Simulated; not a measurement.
**NbN: relaxing cell and atoms and phonons**

Aim: for NbN, 2 runs in a chain (relaxing cell and atoms and phonons).

Method: DFT PBE, scalar-relativistic, plane waves, PAW.

**1. The starting structure**

The structure is cubic, space group Fm-3m (No. 225). Conventional cell: a = 4.389 Å, b = 4.389 Å, c = 4.389 Å, α = 90.00°, β = 90.00°, γ = 90.00°. Nb (site symmetry m-3m) is surrounded by 6 N at 2.19 Å. N (site symmetry m-3m) is surrounded by 6 Nb at 2.19 Å.

Coordinates:

```xyz
2
Lattice="0.0000 2.1945 2.1945 2.1945 0.0000 2.1945 2.1945 2.1945 0.0000" Properties=species:S:1:pos:R:3 pbc="T T T"
Nb    2.1945    2.1945    2.1945
N     0.0000    0.0000    0.0000
```

The structure rests on an entry of the Crystallography Open Database; cell or positions may have been set otherwise for this series.

**2. Relaxing cell and atoms: NbN, no spin, 30 GPa**

input.yaml

```yaml
crystal:
  lattice:
    - [0.0, 2.1945, 2.1945]
    - [2.1945, 0.0, 2.1945]
    - [2.1945, 2.1945, 0.0]
  atoms:
    - { symbol: Nb, position: [0.5, 0.5, 0.5] }
    - { symbol: "N", position: [0.0, 0.0, 0.0] }
scf:
  occupations: { method: methfessel_paxton, width: 0.1 }
output:
  forces: true
  stress: true
  eigenvalues: true
  write_density: true
  write_potential: true
  elf: true
  volumetric_format: npy
kpoints:
  mp_grid: { grid: [18, 18, 18] }
hamiltonian:
  xc: pbe
relax:
  f_tol: 0.002
  adjacent_minimum: "off"
  cell: { stress_tol: 0.05, p_target: 30 }
```

Started as:

```bash
dft run input.yaml --threads 4 --pin off --max-ram 12288MiB --backend cpu --events-out ev --progress --plain --runs-dir out
```

Standard output:

```text
Warning: RAYON_NUM_THREADS=4 ignored (pool sized by the plan → 4); use --threads N
Engine: dft, x86_64-unknown-linux-gnu
Pseudopotentials: kind: paw
Pseudopotential: Nb, paw, valence charge 13, recommended cutoff 420 eV (normal), Nb.paw
Pseudopotential: N, paw, valence charge 5, recommended cutoff 420 eV (normal), N.paw
Functional definition: PBE
  parameter kappa = 0.804
  parameter beta = 0.06672455060314922
  exchange = pbe_x(kappa = kappa, mu = beta*pi^2/3)
  correlation = pbe_c(beta = beta)
Crystal: 2 atoms, lattice volume = 21.137 Å³
Basis set: ecut = 420 eV, 411 PW (Γ), exchange–correlation on 48×48×48 points (8 copies of the dense FFT grid, shifted against one another)
Bands: 13, of which v1, the nominal top of the filled ones, is band 9 counted from 1 (8 counted from 0)
Symmetry: 48 space group operations
Space group: Fm-3m (ITA 225), of the structure as read, at distance tolerance 2.8e-5 Å
k-points: 195 of 5832
Non-local potential: Nb, projectors of the file, l = 0: 3, l = 1: 2, l = 2: 2, l = 3: 1
Non-local potential: N, projectors of the file, l = 0: 2, l = 1: 2, l = 2: 1
PAW form: soft (Blöchl's): semilocal exchange-correlation on the pseudo side does not see the compensation charge
PAW one-centre angular grid: Nb, 590 points (default); XC on 64 Gauss nodes
PAW one-centre angular grid: N, 110 points (default); XC on 64 Gauss nodes
Initial density: superposition of atomic densities (neutral atoms: chi_scale 0, normalization atom), corrected by the library's trained network
Initial wavefunctions: pseudopotential atomic-orbital guess
Functional: x = pbe(κ = 0.804, μ = 0.2195149727645171), c = pbe(β = 0.06672455060314922)
SCF iter   1: F=—  HF=-4938.201185 eV  |F-HF|=—  |Δ(HF+E_count)|=         —  Δρ=2.15e-3  dr2=4.92e-4  ethr=1.77e-3  ⟨swp⟩=5.1  Hψ=29466  notcnv=0  defer=18
automatic band count: the SCF goes on with 17 bands, as 13 were too few: the levels above may hold too much charge
preconditioner: auto → none  [metal: Δε(μ)=0.024 eV  Ē_g=15.060 eV  σ=0.100 eV  W_gap=0.20  n_scr=8 (ndim 8)  ℏωp=25.5 eV  f_vac=0.000  D(μ)=1.09/eV (n_scr^D=14)  sad-step TF]
SCF iter   2: F=—  HF=-4938.201266 eV  |F-HF|=—  |Δ(HF+E_count)|=   8.06e-5  S|Δr|=    0.00e0  Δρ=1.27e-3  dr2=1.93e-4  ethr=2.73e-6  ⟨swp⟩=2.4  Hψ=6091  notcnv=0  defer=18
SCF iter   3: F=—  HF=-4938.201342 eV  |F-HF|=—  |Δ(HF+E_count)|=   7.65e-5  S|Δr|=    0.00e0  Δρ=1.92e-4  dr2=7.11e-6  ethr=1.07e-6  ⟨swp⟩=2.5  Hψ=3529  notcnv=0  defer=18
SCF iter   4: F=—  HF=-4938.201339 eV  |F-HF|=—  |Δ(HF+E_count)|=   3.60e-6  S|Δr|=    0.00e0  Δρ=4.27e-5  dr2=9.14e-8  ethr=5.56e-10  ⟨swp⟩=9.2  Hψ=20879  notcnv=0
SCF iter   5: F=-4938.201339 eV  HF=-4938.201339 eV  |F-HF|=3.57e-9  |Δ(HF+E_count)|=   2.89e-7  S|Δr|=    0.00e0  Δρ=6.93e-6  dr2=5.31e-9  ethr=5.08e-10  ⟨swp⟩=5.4  Hψ=16093  notcnv=0
SCF 1 converged in 5 iterations: F = -4938.201339 eV  dr2 = 5.31e-9
relax step   1: F+E_penalty+E_count = -4938.20133893 eV  Δ(F+E_penalty+E_count) = +0.000e0 eV  max|allowed force component| = 1.423e-29 eV/Å  Δτ_max = 0.0000 Å  P = +7.047 GPa  Ω = 21.137 Å³  (5 SCF iters, dr2 threshold 1.00e-7 eV, accepted)
Crystal: 2 atoms, lattice volume = 19.247 Å³
Basis set: ecut = 420 eV, 339 PW (Γ), exchange–correlation on 48×48×48 points (8 copies of the dense FFT grid, shifted against one another)
Bands: 17, of which v1, the nominal top of the filled ones, is band 9 counted from 1 (8 counted from 0)
Initial density: handed on by an earlier stage of this run
Initial wavefunctions: those handed on with the density
iter 1 solved again at ethr=5.11e-4 eV; its pass at ethr=3.10e-3 eV (dr2=9.21e-2 eV) is discarded
SCF iter   1: F=—  HF=-4937.933924 eV  |F-HF|=—  |Δ(HF+E_count)|=         —  Δρ=2.19e-2  dr2=9.20e-2  ethr=5.11e-4  ⟨swp⟩=1.1  Hψ=22263  notcnv=0
preconditioner: auto → none  [metal: Δε(μ)=0.029 eV  Ē_g=25.463 eV  σ=0.100 eV  W_gap=0.24  n_scr=8 (ndim 8)  ℏωp=33.9 eV  f_vac=0.000  D(μ)=1.00/eV (n_scr^D=14)]
SCF iter   2: F=—  HF=-4937.915631 eV  |F-HF|=—  |Δ(HF+E_count)|=   1.83e-2  S|Δr|=    0.00e0  Δρ=8.93e-3  dr2=1.74e-2  ethr=5.11e-4  ⟨swp⟩=2.0  Hψ=4046  notcnv=0
SCF iter   3: F=—  HF=-4937.911684 eV  |F-HF|=—  |Δ(HF+E_count)|=   3.95e-3  S|Δr|=    0.00e0  Δρ=1.11e-3  dr2=1.58e-4  ethr=9.64e-5  ⟨swp⟩=1.1  Hψ=3394  notcnv=0
SCF iter   4: F=—  HF=-4937.911670 eV  |F-HF|=—  |Δ(HF+E_count)|=   1.40e-5  S|Δr|=    0.00e0  Δρ=1.64e-4  dr2=3.43e-6  ethr=8.80e-7  ⟨swp⟩=2.2  Hψ=4131  notcnv=0
SCF iter   5: F=-4937.911670 eV  HF=-4937.911670 eV  |F-HF|=2.46e-8  |Δ(HF+E_count)|=   2.34e-7  S|Δr|=    0.00e0  Δρ=2.37e-5  dr2=2.91e-8  ethr=1.11e-9  ⟨swp⟩=10.0  Hψ=21756  notcnv=0
SCF 2 converged in 5 iterations: F = -4937.911670 eV  dr2 = 2.91e-8
relax step   2: F+E_penalty+E_count = -4937.91167032 eV  Δ(F+E_penalty+E_count) = +2.897e-1 eV  max|allowed force component| = 5.423e-30 eV/Å  Δτ_max = 0.0000 Å  P = +46.019 GPa  Ω = 19.247 Å³  energy of the carried Pulay correction = +5.302e-3 eV  (5 SCF iters, dr2 threshold 2.00e-7 eV, accepted)
Crystal: 2 atoms, lattice volume = 19.981 Å³
Basis set: ecut = 420 eV, 387 PW (Γ), exchange–correlation on 48×48×48 points (8 copies of the dense FFT grid, shifted against one another)
iter 1 solved again at ethr=1.01e-4 eV; its pass at ethr=3.10e-3 eV (dr2=1.83e-2 eV) is discarded
SCF iter   1: F=—  HF=-4938.083753 eV  |F-HF|=—  |Δ(HF+E_count)|=         —  Δρ=9.45e-3  dr2=1.82e-2  ethr=1.01e-4  ⟨swp⟩=1.6  Hψ=19330  notcnv=0
preconditioner: auto → none  [metal: Δε(μ)=0.033 eV  Ē_g=15.676 eV  σ=0.100 eV  W_gap=0.28  n_scr=8 (ndim 8)  ℏωp=26.3 eV  f_vac=0.000  D(μ)=1.04/eV (n_scr^D=14)]
SCF iter   2: F=—  HF=-4938.080261 eV  |F-HF|=—  |Δ(HF+E_count)|=   3.49e-3  S|Δr|=    0.00e0  Δρ=4.01e-3  dr2=3.72e-3  ethr=1.01e-4  ⟨swp⟩=1.0  Hψ=3315  notcnv=0
SCF iter   3: F=—  HF=-4938.079453 eV  |F-HF|=—  |Δ(HF+E_count)|=   8.07e-4  S|Δr|=    0.00e0  Δρ=4.70e-4  dr2=2.91e-5  ethr=2.07e-5  ⟨swp⟩=1.2  Hψ=3462  notcnv=0
SCF iter   4: F=—  HF=-4938.079451 eV  |F-HF|=—  |Δ(HF+E_count)|=   2.54e-6  S|Δr|=    0.00e0  Δρ=7.59e-5  dr2=6.60e-7  ethr=1.62e-7  ⟨swp⟩=2.2  Hψ=4004  notcnv=0
SCF iter   5: F=-4938.079451 eV  HF=-4938.079451 eV  |F-HF|=3.46e-9  |Δ(HF+E_count)|=   8.91e-8  S|Δr|=    0.00e0  Δρ=8.05e-6  dr2=2.32e-9  ethr=1.11e-9  ⟨swp⟩=8.6  Hψ=19346  notcnv=0
SCF 3 converged in 5 iterations: F = -4938.079451 eV  dr2 = 2.32e-9
relax step   3: F+E_penalty+E_count = -4938.07945080 eV  Δ(F+E_penalty+E_count) = -1.678e-1 eV  max|allowed force component| = 5.364e-29 eV/Å  Δτ_max = 0.0000 Å  P = +28.672 GPa  Ω = 19.981 Å³  energy of the carried Pulay correction = +3.184e-3 eV  (5 SCF iters, dr2 threshold 2.00e-7 eV, accepted)
Crystal: 2 atoms, lattice volume = 19.923 Å³
iter 1 solved again at ethr=5.89e-7 eV; its pass at ethr=3.10e-3 eV (dr2=1.06e-4 eV) is discarded
SCF iter   1: F=—  HF=-4938.069007 eV  |F-HF|=—  |Δ(HF+E_count)|=         —  Δρ=7.08e-4  dr2=1.02e-4  ethr=5.89e-7  ⟨swp⟩=1.0  Hψ=15929  notcnv=0
preconditioner: auto → none  [metal: Δε(μ)=0.012 eV  Ē_g=25.068 eV  σ=0.100 eV  W_gap=0.10  n_scr=8 (ndim 8)  ℏωp=33.3 eV  f_vac=0.000  D(μ)=1.02/eV (n_scr^D=14)]
SCF iter   2: F=—  HF=-4938.068985 eV  |F-HF|=—  |Δ(HF+E_count)|=   2.25e-5  S|Δr|=    0.00e0  Δρ=2.98e-4  dr2=2.05e-5  ethr=5.67e-7  ⟨swp⟩=1.0  Hψ=3315  notcnv=0
SCF iter   3: F=-4938.068980 eV  HF=-4938.068980 eV  |F-HF|=6.03e-8  |Δ(HF+E_count)|=   4.49e-6  S|Δr|=    0.00e0  Δρ=3.55e-5  dr2=1.60e-7  ethr=1.11e-9  ⟨swp⟩=7.8  Hψ=19611  notcnv=0
SCF 4 converged in 3 iterations: F = -4938.068980 eV  dr2 = 1.60e-7
relax step   4: F+E_penalty+E_count = -4938.06898041 eV  Δ(F+E_penalty+E_count) = +1.047e-2 eV  max|allowed force component| = 1.515e-29 eV/Å  Δτ_max = 0.0000 Å  P = +29.932 GPa  Ω = 19.923 Å³  energy of the carried Pulay correction = +3.349e-3 eV  (3 SCF iters, dr2 threshold 2.00e-7 eV, accepted)
Crystal: 2 atoms, lattice volume = 19.920 Å³
iter 1 solved again at ethr=4.41e-9 eV; its pass at ethr=3.10e-3 eV (dr2=7.94e-7 eV) is discarded
SCF iter   1: F=—  HF=-4938.068410 eV  |F-HF|=—  |Δ(HF+E_count)|=         —  Δρ=6.23e-5  dr2=7.80e-7  ethr=4.41e-9  ⟨swp⟩=1.0  Hψ=15934  notcnv=0
preconditioner: auto → none  [metal: Δε(μ)=0.014 eV  Ē_g=25.070 eV  σ=0.100 eV  W_gap=0.12  n_scr=8 (ndim 8)  ℏωp=33.3 eV  f_vac=0.000  D(μ)=1.02/eV (n_scr^D=14)]
SCF iter   2: F=—  HF=-4938.068407 eV  |F-HF|=—  |Δ(HF+E_count)|=   3.01e-6  S|Δr|=    0.00e0  Δρ=3.09e-5  dr2=1.98e-7  ethr=4.34e-9  ⟨swp⟩=1.0  Hψ=3315  notcnv=0
SCF iter   3: F=-4938.068407 eV  HF=-4938.068407 eV  |F-HF|=3.10e-10  |Δ(HF+E_count)|=   3.14e-8  S|Δr|=    0.00e0  Δρ=3.01e-6  dr2=9.96e-10  ethr=6.36e-11  ⟨swp⟩=5.9  Hψ=15352  notcnv=0
SCF 5 converged in 3 iterations: F = -4938.068407 eV  dr2 = 9.96e-10
relax step   5: F+E_penalty+E_count = -4938.06840663 eV  Δ(F+E_penalty+E_count) = +5.738e-4 eV  max|allowed force component| = 1.722e-29 eV/Å  Δτ_max = 0.0000 Å  P = +30.001 GPa  Ω = 19.920 Å³  energy of the carried Pulay correction = +3.358e-3 eV  (3 SCF iters, dr2 threshold 1.15e-8 eV, accepted)
Initial wavefunctions: pseudopotential atomic-orbital guess (no wavefunctions were taken with the density)
iter 1 solved again at ethr=2.34e-8 eV; its pass at ethr=3.10e-3 eV (dr2=4.21e-6 eV) is discarded
SCF iter   1: F=—  HF=-4938.065873 eV  |F-HF|=—  |Δ(HF+E_count)|=         —  Δρ=2.89e-4  dr2=2.51e-6  ethr=2.34e-8  ⟨swp⟩=3.1  Hψ=24389  notcnv=0
SCF iter   2: F=—  HF=-4938.065872 eV  |F-HF|=—  |Δ(HF+E_count)|=   1.12e-6  S|Δr|=    0.00e0  Δρ=1.38e-4  dr2=4.52e-7  ethr=1.40e-8  ⟨swp⟩=2.0  Hψ=4214  notcnv=0
SCF iter   3: F=—  HF=-4938.065873 eV  |F-HF|=—  |Δ(HF+E_count)|=   1.12e-6  S|Δr|=    0.00e0  Δρ=1.29e-5  dr2=5.80e-9  ethr=2.51e-9  ⟨swp⟩=2.0  Hψ=4313  notcnv=0
SCF iter   4: F=—  HF=-4938.065873 eV  |F-HF|=—  |Δ(HF+E_count)|=   1.23e-8  S|Δr|=    0.00e0  Δρ=7.65e-7  dr2=8.74e-11  ethr=3.22e-11  ⟨swp⟩=2.1  Hψ=4248  notcnv=0
SCF iter   5: F=-4938.065873 eV  HF=-4938.065873 eV  |F-HF|=1.82e-12  |Δ(HF+E_count)|=  2.09e-11  S|Δr|=    0.00e0  Δρ=1.94e-7  dr2=3.43e-12  ethr=1.00e-12  ⟨swp⟩=5.1  Hψ=11099  notcnv=0
SCF 6 converged in 5 iterations: F = -4938.065873 eV  dr2 = 3.43e-12
relax step   6: F+E_penalty+E_count = -4938.06587289 eV  Δ(F+E_penalty+E_count) = +2.534e-3 eV  max|allowed force component| = 4.970e-29 eV/Å  Δτ_max = 0.0000 Å  P = +29.794 GPa  Ω = 19.920 Å³  stress off target by 2.06e-1 GPa  SCF on the basis re-selected at this cell (its energy is not comparable with the rows above)  (5 SCF iters)
basis re-selected at this cell: Δ(F+E_penalty+E_count) = +2.534e-3 eV, ΔP = -0.207 GPa vs the last step (what re-selecting the basis moved, of the pressure what is left beyond the Pulay correction that the steps carried, after the strain that the cell walked since its last selection, with what the two solves' SCF thresholds leave and, on support functions, any second-order correction that the steps lacked; it is no measure of the basis error at this ecutwfc). This SCF's stress stands 2.06e-1 GPa from its target on what of the cell is left free (relax.cell.stress_tol is 5.00e-2 GPa) and its largest allowed force component is 4.97e-29 eV/Å (relax.f_tol is 2.00e-3 eV/Å): not within both, so this SCF does not close the relaxation
Crystal: 2 atoms, lattice volume = 19.911 Å³
iter 1 solved again at ethr=1.53e-8 eV; its pass at ethr=3.10e-3 eV (dr2=2.75e-6 eV) is discarded
SCF iter   1: F=—  HF=-4938.064169 eV  |F-HF|=—  |Δ(HF+E_count)|=         —  Δρ=1.14e-4  dr2=2.64e-6  ethr=1.53e-8  ⟨swp⟩=1.0  Hψ=15910  notcnv=0
preconditioner: auto → none  [metal: Δε(μ)=0.014 eV  Ē_g=25.075 eV  σ=0.100 eV  W_gap=0.12  n_scr=8 (ndim 8)  ℏωp=33.3 eV  f_vac=0.000  D(μ)=1.02/eV (n_scr^D=14)]
SCF iter   2: F=—  HF=-4938.064166 eV  |F-HF|=—  |Δ(HF+E_count)|=   3.31e-6  S|Δr|=    0.00e0  Δρ=4.80e-5  dr2=5.30e-7  ethr=1.47e-8  ⟨swp⟩=1.0  Hψ=3315  notcnv=0
SCF iter   3: F=-4938.064166 eV  HF=-4938.064166 eV  |F-HF|=1.65e-9  |Δ(HF+E_count)|=   1.15e-7  S|Δr|=    0.00e0  Δρ=5.78e-6  dr2=4.31e-9  ethr=5.87e-10  ⟨swp⟩=5.9  Hψ=15461  notcnv=0
SCF 7 converged in 3 iterations: F = -4938.064166 eV  dr2 = 4.31e-9
relax step   7: F+E_penalty+E_count = -4938.06416555 eV  Δ(F+E_penalty+E_count) = +1.707e-3 eV  max|allowed force component| = 8.579e-30 eV/Å  Δτ_max = 0.0000 Å  P = +29.997 GPa  Ω = 19.911 Å³  energy of the carried Pulay correction = +2.632e-5 eV  (3 SCF iters, dr2 threshold 1.06e-7 eV, accepted)
iter 1 solved again at ethr=3.59e-8 eV; its pass at ethr=3.10e-3 eV (dr2=6.47e-6 eV) is discarded
SCF iter   1: F=—  HF=-4938.064160 eV  |F-HF|=—  |Δ(HF+E_count)|=         —  Δρ=6.00e-6  dr2=4.13e-9  ethr=3.59e-8  ⟨swp⟩=3.0  Hψ=24126  notcnv=0
SCF iter   2: F=—  HF=-4938.064157 eV  |F-HF|=—  |Δ(HF+E_count)|=   2.80e-6  S|Δr|=    0.00e0  Δρ=3.06e-6  dr2=1.35e-9  ethr=2.29e-11  ⟨swp⟩=2.1  Hψ=4928  notcnv=0
SCF iter   3: F=-4938.064157 eV  HF=-4938.064157 eV  |F-HF|=1.82e-12  |Δ(HF+E_count)|=  1.37e-10  S|Δr|=    0.00e0  Δρ=2.56e-7  dr2=4.27e-12  ethr=1.00e-12  ⟨swp⟩=4.9  Hψ=13557  notcnv=0
SCF 8 converged in 3 iterations: F = -4938.064157 eV  dr2 = 4.27e-12
relax step   8: F+E_penalty+E_count = -4938.06415699 eV  Δ(F+E_penalty+E_count) = +8.559e-6 eV  max|allowed force component| = 1.030e-29 eV/Å  Δτ_max = 0.0000 Å  P = +29.996 GPa  Ω = 19.911 Å³  stress off target by 3.55e-3 GPa  SCF on the basis re-selected at this cell (its energy is not comparable with the rows above)  (3 SCF iters)
basis re-selected at this cell: Δ(F+E_penalty+E_count) = +8.559e-6 eV, ΔP = -0.001 GPa vs the last step (what re-selecting the basis moved, of the pressure what is left beyond the Pulay correction that the steps carried, after the strain that the cell walked since its last selection, with what the two solves' SCF thresholds leave and, on support functions, any second-order correction that the steps lacked; it is no measure of the basis error at this ecutwfc). This SCF's stress stands 3.55e-3 GPa from its target on what of the cell is left free (relax.cell.stress_tol is 5.00e-2 GPa) and its largest allowed force component is 1.03e-29 eV/Å (relax.f_tol is 2.00e-3 eV/Å): within both
SCF converged after 3 iterations
Stability not checked: this state was not tested for a lower state beside it, because cold or Methfessel-Paxton smearing, or corrected tetrahedra, fill the levels in a way that the test cannot read (fill_not_monotonic; see scf.lower_state_search)
Free energy (F): -4938.064157 eV
Harris-Foulkes:  -4938.064157 eV  (|F-HF|=1.82e-12)
Internal energy: -4938.063629 eV  (E = F + TS)
E sigma→0 (E₀):  -4938.064025 eV
Entropy (-TS):   -0.000528 eV (-0.264 meV/atom)
Fermi energy:    22.083017 eV
--- Per-component energies (eV) ---
  E_band       = 13.947865
  E_kinetic    = 534.561814
  E_local      = -679.037945  (includes V_loc(G=0)·N_el)
  E_nonlocal   = 164.166433
  E_hartree    = 207.329125
  E_xc         = -239.018039
  E_vxc        = -294.017069  (∫ρ·V_xc dr)
  E_paw        = -3200.553171  (= ΣΔE_a)
  E_vpaw       = -126.383734  (= ΣTr[D̂ρ^β])
  E_aug_tail   = 0.000109  (compensation charges beyond the density's cutoff)
  E_ewald      = -1725.511955
  E_smearing   = -0.000528  (= −TS)
  E_closure    = 0.000000  (closes the sum)
  Σ components = -4938.064157   (vs F -4938.064157, Δ=0.00e0)
--- Forces (eV/Å), atoms counted from 1 ---
  atom   1  Nb     0.00000000    -0.00000000     0.00000000
  atom   2  N     -0.00000000     0.00000000    -0.00000000
  max |Σ_I F_I| component: 1.94e-29 eV/Å
--- Stress (GPa, compression-positive) ---
       29.996454      -0.000000      -0.000000
       -0.000000      29.996454      -0.000000
       -0.000000      -0.000000      29.996454
  P = ⅓ Tr σ = 29.9965 GPa (299.965 kbar)
--- Band table (eV; the first three rows and the last of 195) ---
  k-point 0: bands = ["-34.2823", "-9.8762", "-9.8762", "-9.8762", "4.0505", "18.5416", "18.5416", "18.5416", "19.8891", "19.8891", "19.8891", "21.9356", "21.9356", "25.8772", "31.3833", "45.8611", "45.8611"]
  k-point 1: bands = ["-34.2770", "-9.9206", "-9.8796", "-9.8796", "4.1283", "18.1310", "18.2183", "18.2183", "20.0217", "20.0217", "20.1267", "22.2898", "22.2898", "26.0625", "31.6083", "45.0543", "45.4345"]
  k-point 2: bands = ["-34.2615", "-10.0465", "-9.8893", "-9.8893", "4.3526", "17.2976", "17.5524", "17.5524", "20.3149", "20.3149", "20.5071", "23.1444", "23.1444", "26.5618", "32.2398", "43.5379", "44.2898"]
  k-point 194: bands = ["-34.0420", "-10.6944", "-10.5790", "-10.3534", "5.4081", "15.0741", "15.8338", "15.8736", "21.3586", "22.5309", "25.1919", "25.9788", "27.0997", "34.0203", "34.5937", "35.1362", "39.2009"]
--- Relaxed structure (6 steps of the walk, 6 accepted, 2 SCFs on fresh bases) ---
  F+E_penalty+E_count = -4938.06415699 eV   max|allowed force component| = 1.030e-29 eV/Å   (the final SCF, on the basis selected at the relaxed cell)
  cell:  # Å, volume = 19.9109 Å³
    - [-5.8264384968340857e-33, 2.1512289516842524, 2.1512289516842524]
    - [2.1512289516842524, -2.0379497751882008e-33, 2.1512289516842524]
    - [2.1512289516842524, 2.1512289516842524, 2.9374023617762944e-33]
  atoms:
    - { symbol: Nb, position: [0.5, 0.5, 0.5] }
    - { symbol: N, position: [-3.6567364327205133e-35, 3.108225967812118e-35, 4.753757362537274e-35] }
```

Wall time 14 s (4 threads of Intel Xeon Platinum 8259CL at 2.50GHz (Skylake/Cascade Lake), shared host); peak memory 0.48 GiB.

The steps of the relaxation:

| step | E - E(step 1) (eV/cell) | largest force component (eV/Å) | pressure (GPa) | volume (Å³) |
| --- | --- | --- | --- | --- |
| 1 | 0.0000 | 0.0000 | 7.05 | 21.14 |
| 2 | 0.2897 | 0.0000 | 46.02 | 19.25 |
| 3 | 0.1219 | 0.0000 | 28.67 | 19.98 |
| 4 | 0.1324 | 0.0000 | 29.93 | 19.92 |
| 5 | 0.1329 | 0.0000 | 30.00 | 19.92 |
| 6 | 0.1355 | 0.0000 | 29.79 | 19.92 |
| 7 | 0.1372 | 0.0000 | 30.00 | 19.91 |
| 8 | 0.1372 | 0.0000 | 30.00 | 19.91 |

Step 1 is the start. Steps 6, 8 each repeat the geometry before them on a plane-wave basis chosen anew, so the energy can jump there without any move.

Lengths and angles in the start's conventional setting:

«Before» is this run's own start.

|  | before | after | change |
| --- | --- | --- | --- |
| a (Å) | 4.389 | 4.302 | -2.0 % |
| b (Å) | 4.389 | 4.302 | -2.0 % |
| c (Å) | 4.389 | 4.302 | -2.0 % |
| volume (Å³/atom) | 10.57 | 9.96 | -5.8 % |
| shortest distance (Å) | 2.195 | 2.151 | -2.0 % |
| space group (0.01 Å) | Fm-3m | Fm-3m | same |

The run keeps the 48 symmetry operations of the start, so it could not have lowered the symmetry.

The maps below are laid out on this run's own conventional cell (a, b, c = 4.302, 4.302, 4.302 Å).

Density in a lattice plane of the grid's cell (edges 4.30 and 4.30 Å, at 0.000 of the third edge), which holds Nb and N.

Ten even steps from ' ' (0.26 e/Å³) to '@' (5.11 e/Å³):
```
****++--..    ..--**@@@@@@@@@@**--..    ..--++**
++==--::..      ::==##%%@@%%##==::      ..::--==
::::....        ..::--++++++--::..        ....::
....                ....::....                ..
                                                
::....                ......                ....
++++--::..        ....::::::....        ..::--++
@@%%##==::      ..::--==++==--::..      ::==##%%
@@@@@@**--..    ..--++******++--..    ..--**@@@@
%%@@@@##==..  ....--++##**##++--....  ..==##@@@@
@@@@@@**--..    ..--++******++--..    ..--**@@@@
@@%%##==::      ..::--==++==--::..      ::==##%%
++++--::..        ....::::::....        ..::--++
::....                ......                ....
                                                
....                ....::....                ..
::::....        ..::--++++++--::..        ....::
++==--::..      ::==##%%@@%%##==::      ..::--==
****++--..    ..--**@@@@@@@@@@**--..    ..--++**
**##++--....  ..==##@@@@%%@@@@##==..  ....--++##
```
Columns run along the first of these edges and rows up along the second, over one cell in 24 and 20 even steps from the bottom left corner. Atoms in the plane (fractional): Nb at (0.00, 0.50), Nb at (0.50, 0.00), N at (0.00, 0.00), N at (0.50, 0.50).

ELF in the same plane.

Values, 12 rows by 12 columns:
```
0.54 0.74 0.68 0.21 0.53 0.75 0.58 0.75 0.53 0.22 0.68 0.74
0.73 0.68 0.48 0.19 0.27 0.53 0.59 0.53 0.27 0.19 0.48 0.68
0.23 0.21 0.19 0.19 0.19 0.21 0.23 0.22 0.19 0.19 0.19 0.22
0.59 0.53 0.27 0.19 0.48 0.68 0.73 0.68 0.48 0.19 0.27 0.53
0.58 0.75 0.53 0.21 0.68 0.74 0.54 0.74 0.68 0.22 0.53 0.75
0.05 0.58 0.59 0.23 0.73 0.54 0.01 0.54 0.73 0.23 0.59 0.58
0.58 0.75 0.53 0.22 0.68 0.74 0.54 0.74 0.68 0.21 0.53 0.75
0.59 0.53 0.27 0.19 0.48 0.68 0.73 0.68 0.48 0.19 0.27 0.53
0.23 0.22 0.19 0.19 0.19 0.22 0.23 0.21 0.19 0.19 0.19 0.21
0.73 0.68 0.48 0.19 0.27 0.53 0.59 0.53 0.27 0.19 0.48 0.68
0.54 0.74 0.68 0.22 0.53 0.75 0.58 0.75 0.53 0.21 0.68 0.74
0.01 0.54 0.73 0.23 0.59 0.58 0.05 0.58 0.59 0.23 0.73 0.54
```
Columns run along the first of these edges and rows up along the second, over one cell in 12 and 12 even steps from the bottom left corner. Atoms in the plane (fractional): Nb at (0.00, 0.50), Nb at (0.50, 0.00), N at (0.00, 0.00), N at (0.50, 0.50).

Both are smooth fields of the valence electrons: close to the nuclei they are not physical.

Outside the cores ELF peaks at 0.80 in the shell around N, 0.7 Å from N.

(Continued in part 2 of 2.)
